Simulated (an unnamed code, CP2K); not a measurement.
This is a calculation of SiRu for CP2K 2026.2. The cell comes from a database or a generator and needn't be the stable form of this composition.

The input siru_scf.inp:

```
&GLOBAL
  PROJECT siru_scf
  RUN_TYPE ENERGY_FORCE
  PRINT_LEVEL LOW
&END GLOBAL
&FORCE_EVAL
  METHOD QS
  STRESS_TENSOR ANALYTICAL
  &DFT
    BASIS_SET_FILE_NAME BASIS_MOLOPT_UZH
    POTENTIAL_FILE_NAME GTH_POTENTIALS
    &MGRID
      CUTOFF 450
      REL_CUTOFF 60
      NGRIDS 4
    &END MGRID
    &QS
      METHOD GPW
      EPS_DEFAULT 1.0E-10
    &END QS
    &KPOINTS
      SCHEME MONKHORST-PACK 9 9 9
      GAMMA_CENTERED T
      SYMMETRY T
      SYMMETRY_BACKEND SPGLIB
    &END KPOINTS
    &SCF
      SCF_GUESS ATOMIC
      EPS_SCF 1.0E-6
      MAX_SCF 100
      ADDED_MOS 13
      CHOLESKY OFF
      EPS_EIGVAL 1.0E-7
      &DIAGONALIZATION ON
        ALGORITHM STANDARD
      &END DIAGONALIZATION
      &MIXING ON
        METHOD BROYDEN_MIXING
        ALPHA 0.4
        BETA 1.5
        NBUFFER 8
      &END MIXING
      &SMEAR ON
        METHOD GAUSSIAN
        SIGMA [eV] 0.05
      &END SMEAR
    &END SCF
    &XC
      &XC_FUNCTIONAL
        &LDA_X
        &END LDA_X
        &LDA_C_PW
        &END LDA_C_PW
      &END XC_FUNCTIONAL
    &END XC
    &PRINT
      &KPOINTS ON
      &END KPOINTS
      &MULLIKEN ON
      &END MULLIKEN
      &MO ON
        ENERGIES T
        OCCUPATION_NUMBERS T
        &EACH
          QS_SCF 0
        &END EACH
        ADD_LAST NUMERIC
      &END MO
    &END PRINT
  &END DFT
  &SUBSYS
    &CELL
      A 2.9161240700 0.0000000000 0.0000000000
      B 0.0000000000 2.9161240700 0.0000000000
      C 0.0000000000 0.0000000000 2.9161240700
      PERIODIC XYZ
    &END CELL
    &COORD
      SCALED
      Ru  0.0000000000 0.0000000000 0.0000000000
      Si  0.5000000000 0.5000000000 0.5000000000
    &END COORD
    &KIND Ru
      BASIS_SET TZVP-MOLOPT-PBE-GTH-q16
      POTENTIAL GTH-PADE-q16
    &END KIND
    &KIND Si
      BASIS_SET TZVP-MOLOPT-PBE-GTH-q4
      POTENTIAL GTH-PADE-q4
    &END KIND
    &PRINT
      &ATOMIC_COORDINATES ON
      &END ATOMIC_COORDINATES
      &CELL ON
      &END CELL
    &END PRINT
  &END SUBSYS
  &PRINT
    &FORCES ON
    &END FORCES
    &STRESS_TENSOR ON
    &END STRESS_TENSOR
  &END PRINT
&END FORCE_EVAL
```

Potentials or basis: GTH_POTENTIALS Ru GTH-PADE-q16, Si GTH-PADE-q4; TZVP-MOLOPT-PBE-GTH basis.

Command:

```bash
$ OMP_NUM_THREADS=1 cp2k.psmp -i siru_scf.inp -o siru_scf.out
```

**Question.** Set up the same calculation for the unnamed code. Potentials or basis there: all-electron LAPW, scalar-relativistic.

**Answer.** As run (cutoffs and basis follow the program's own potentials, and thresholds, step limits or extra output files can differ):

input.yaml

```yaml
crystal:
  lattice:
    - [2.91612407, 0.0, 0.0]
    - [0.0, 2.91612407, 0.0]
    - [0.0, 0.0, 2.91612407]
  atoms:
    - { symbol: Ru, position: [0.0, 0.0, 0.0] }
    - { symbol: Si, position: [0.5, 0.5, 0.5] }
kpoints:
  mp_grid: { grid: [9, 9, 9] }
scf:
  occupations: { method: gaussian, width: 0.05 }
hamiltonian:
  xc: lda
  pseudopotentials: { kind: all_electron, lapw: { basis_error: 0.001 } }
output:
  forces: true
  stress: true
  eigenvalues: true
```

Potentials or basis: all-electron LAPW, scalar-relativistic.

The run is started by

```bash
$ dft run input.yaml --threads 1 --pin off --max-ram 3072MiB --backend cpu --events-out ev --progress --plain --runs-dir out
```

Both were run:

|  | CP2K | unnamed code |
| --- | --- | --- |
| Pressure | -5.6 GPa | -6.1 GPa |

Where the unnamed code's input types no cutoff or centring, it takes its own default and a Γ-centred mesh.

The two programs' LDA may be different fits to the electron gas.

Pressure is positive in compression.

Wall-clock times with 2 atoms in the input: LDA single point in the unnamed code, 2.9 s on one thread of AMD EPYC 9R45 (Zen 5). Each time covers all that its run computed. The hosts were shared with other jobs. The unnamed code was a development build.
